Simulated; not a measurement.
# Calculated coordination and Ba-135 quadrupole coupling for Ba3V2O8

Cell: an entry of the Crystallography Open Database (COD), its atoms then relaxed with PBE in this cell.

Space group R-3m:H (No. 166); a = 5.7624, c = 21.2874 Å, γ = 120.00°.

```
site  Wyckoff  site symmetry       x       y       z
 Ba1       3a            -3m  0.0000  0.0000  0.0000
 Ba2       6c             3m  0.0000  0.0000  0.7948
   V       6c             3m  0.0000  0.0000  0.5929
  O6       6c             3m  0.0000  0.0000  0.6731
  O8      18h             .m  0.1624  0.3247  0.5655
```

One atom of each set is listed; the run and its k-mesh use a cell of 13 atoms with edges of 7.84, 7.84, 7.84 Å.

All values are calculated (DFT, PBE, plane waves and PAW, scalar-relativistic, 420 eV cutoff, Γ-centred 5×5×5 k-points, Fermi–Dirac smearing 0.02 eV), not measured.

Q(Ba-135) = 153.0 mb.

**Question.** Order the Ba environments from the weakest to the strongest quadrupole coupling.
A. Ba1: 6 O at 2.75 Å
B. Ba2: 10 O at 2.59–2.94 Å

**Answer.** B (38.7 MHz, η = 0.00), A (76.0 MHz, η = 0.00).

An axis of threefold or higher order runs through Ba2 and Ba1, so V_zz lies along it and η is zero. Like point charges on the first shell alone (each adding as 1/d³) would give the same order.

Without spin–orbit coupling (the program notes it for Ba) the gradients can shift by some per cent, and by up to a factor of two, as the program warns.

The run behind this (13 atoms in its input) needed 57 s (wall time) on one thread of Intel Xeon 6975P-C (Granite Rapids). Launch command: `dft run input.yaml --threads 1 --pin off --max-ram 2560MiB --backend cpu --events-out ev --progress --plain --runs-dir out`. The host was shared, so the time is rough. The program was a development build.
